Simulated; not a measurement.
# Nb2N: convergence and cost

This session on Nb2N sets out to see how the k-point mesh shifted by half a step moves the results.

Computed with an electronic-structure code (DFT PBE, scalar-relativistic, plane waves, PAW, unless a step's input says otherwise).

## Step 1: The starting structure

The structure is trigonal, space group P-31m (No. 162). Conventional cell: a = 5.335 Å, b = 5.335 Å, c = 5.012 Å, α = 90.00°, β = 90.00°, γ = 120.00°. Nb (site symmetry m) has 3 N at 2.17 to 2.18 Å in its first shell of neighbours. N (site symmetry 32) is surrounded by 6 Nb at 2.18 Å. Around N (site symmetry -3m) lie 6 Nb at 2.17 Å.

As a file:

```cif
data_structure
_symmetry_space_group_name_H-M 'P 1'
_symmetry_Int_Tables_number 1
_cell_length_a 5.3347
_cell_length_b 5.3347
_cell_length_c 5.0121
_cell_angle_alpha 90.000
_cell_angle_beta 90.000
_cell_angle_gamma 120.000
_cell_volume 123.53
loop_
_atom_site_label
_atom_site_type_symbol
_atom_site_fract_x
_atom_site_fract_y
_atom_site_fract_z
_atom_site_occupancy
Nb1 Nb 0.00000 0.33417 0.75230 1
Nb2 Nb 0.33417 0.00000 0.75230 1
Nb3 Nb 0.66583 0.66583 0.75230 1
Nb4 Nb 0.00000 0.66583 0.24770 1
Nb5 Nb 0.66583 0.00000 0.24770 1
Nb6 Nb 0.33417 0.33417 0.24770 1
N1 N 0.66667 0.33333 0.50000 1
N2 N 0.33333 0.66667 0.50000 1
N3 N 0.00000 0.00000 0.00000 1
```

The structure comes from the Materials Project (structure only); it is used as listed.

## Step 2: The base input

File input.yaml:

```yaml
crystal:
  lattice:
    - [5.33466798, 0.0, 0.0]
    - [-2.66733399, 4.6199579914, 0.0]
    - [0.0, 0.0, 5.0121240201]
  atoms:
    - { symbol: Nb, position: [0.0, 0.3341668, 0.75229846] }
    - { symbol: Nb, position: [0.3341668, 0.0, 0.75229846] }
    - { symbol: Nb, position: [0.6658332, 0.6658332, 0.75229846] }
    - { symbol: Nb, position: [0.0, 0.6658332, 0.24770154] }
    - { symbol: Nb, position: [0.6658332, 0.0, 0.24770154] }
    - { symbol: Nb, position: [0.3341668, 0.3341668, 0.24770154] }
    - { symbol: "N", position: [0.66666667, 0.33333333, 0.5] }
    - { symbol: "N", position: [0.33333333, 0.66666667, 0.5] }
    - { symbol: "N", position: [0.0, 0.0, 0.0] }
basis:
  ecutwfc: 420
kpoints:
  mp_grid: { grid: [12, 12, 8] }
hamiltonian:
  xc: pbe
scf:
  occupations: { method: gaussian, width: 0.1 }
output:
  forces: true
  stress: true
  eigenvalues: true
  populations: true
  write_density: true
  write_potential: true
  elf: true
  volumetric_format: npy
```

Its results, from an earlier run: -3163.7906 eV/atom at zero smearing, pressure -3.10 GPa, largest force 0.127 eV/Å, no gap on the mesh, in 7 SCF cycles and 72 s.

## Step 3: K-point mesh shifted by half a step set to 6×6×4

File input.yaml:

```yaml
crystal:
  lattice:
    - [5.33466798, 0.0, 0.0]
    - [-2.66733399, 4.6199579914, 0.0]
    - [0.0, 0.0, 5.0121240201]
  atoms:
    - { symbol: Nb, position: [0.0, 0.3341668, 0.75229846] }
    - { symbol: Nb, position: [0.3341668, 0.0, 0.75229846] }
    - { symbol: Nb, position: [0.6658332, 0.6658332, 0.75229846] }
    - { symbol: Nb, position: [0.0, 0.6658332, 0.24770154] }
    - { symbol: Nb, position: [0.6658332, 0.0, 0.24770154] }
    - { symbol: Nb, position: [0.3341668, 0.3341668, 0.24770154] }
    - { symbol: "N", position: [0.6666666667, 0.3333333333, 0.5] }
    - { symbol: "N", position: [0.3333333333, 0.6666666667, 0.5] }
    - { symbol: "N", position: [0.0, 0.0, 0.0] }
basis:
  ecutwfc: 420
kpoints:
  mp_grid: { grid: [6, 6, 4], shift: [0.5, 0.5, 0.5] }
hamiltonian:
  xc: pbe
scf:
  occupations: { method: gaussian, width: 0.1 }
output:
  forces: true
  stress: true
  eigenvalues: true
```

Command:

```sh
dft run input.yaml --threads 2 --pin off --max-ram 5120MiB --backend cpu --events-out ev --progress --plain --runs-dir out
```

## Step 4: K-point mesh shifted by half a step: 6×6×6

input.yaml: that of step 3 with these lines changed.

```diff
@@ -18,3 +18,3 @@
 kpoints:
-  mp_grid: { grid: [6, 6, 4], shift: [0.5, 0.5, 0.5] }
+  mp_grid: { grid: [6, 6, 6], shift: [0.5, 0.5, 0.5] }
 hamiltonian:
```

## Step 5: K-point mesh shifted by half a step: 6×6×8

input.yaml: that of step 4 with these lines changed.

```diff
@@ -18,3 +18,3 @@
 kpoints:
-  mp_grid: { grid: [6, 6, 6], shift: [0.5, 0.5, 0.5] }
+  mp_grid: { grid: [6, 6, 8], shift: [0.5, 0.5, 0.5] }
 hamiltonian:
```

(Steps that only read results are left out.)

**Question.** What does this series show? Wanted: largest energy shift, k-point mesh shifted by half a step.

**Answer**, as computed:

| quantity | value |
| --- | --- |
| largest energy shift, k-point mesh shifted by half a step | 3.17 meV/atom at 6×6×4 |

**Reading.** The densest shifted mesh lands 0.22 meV/atom from the base run. The shift lowers the symmetry that the mesh keeps. The final runs have no spin polarisation, so a magnetic state may lie lower.

Run times: 4 of the runs behind this (PBE single point; inputs of 9 atoms) needed 16 to 72 s of wall time each, on 2 threads of Intel Xeon at 2.5 GHz (Skylake/Cascade Lake). The hosts were shared, so the times are rough. The program was a development build.
